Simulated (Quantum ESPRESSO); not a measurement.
Runs of Quantum ESPRESSO 7.5 on ZnSe (Stilleite). It takes space group F-43m (No. 216, cubic). Conventional cell: a = 5.668 Å, b = 5.668 Å, c = 5.668 Å, α = 90.00°, β = 90.00°, γ = 90.00°. Se (site symmetry -43m) is surrounded by 4 Zn at 2.45 Å. Zn (site symmetry -43m) is surrounded by 4 Se at 2.45 Å. 

| level | potentials or basis | k mesh | cutoff (eV) | mesh quality | gap on the mesh (eV) |
| --- | --- | --- | --- | --- | --- |
| PBE | PseudoDojo 0.4.1 SR PBE standard | 2 × 2 × 2 | 993 | coarse | 1.29 |
| PBE | PseudoDojo 0.4 SR PBE stringent | 4 × 4 × 4 | 1415 | coarse | 1.29 |
| PBE | PseudoDojo 0.4.1 SR PBE standard | 2 × 2 × 2 | 639 | coarse | (a) |
| PBE | PseudoDojo 0.4.1 SR PBE standard | 2 × 2 × 2 | 1170 | coarse | 1.29 |
| PBE | unnamed-code NC SR PBE | 6 × 6 × 6 | 1170 | not flagged | 1.29 |
| PBE | PseudoDojo 0.5 SR PBE standard | 4 × 4 × 4 | 1170 | coarse | 1.29 |
| PBEsol | PseudoDojo 0.4.1 SR PBEsol standard | 4 × 4 × 4 | 1170 | coarse | 1.17 |

Alike in all rows: task single point; no spin polarisation; cell as given; smearing fixed.

Question: Fill in the values left out.

Answer: (a) 1.12.

Caveats: some runs use coarse meshes.

A k mesh can miss the band edges, and the runs leave out spin-orbit coupling on Se.

Not every run made on this cell is shown here.

Wall times with 2 atoms in the input: PBEsol single point, 46 s; PBE single point (6 runs), 26 s to 2.5 min each. They ran on one thread of various Arm Neoverse and Intel Xeon processors. Each time covers all that its run computed. The hosts were shared with other jobs.
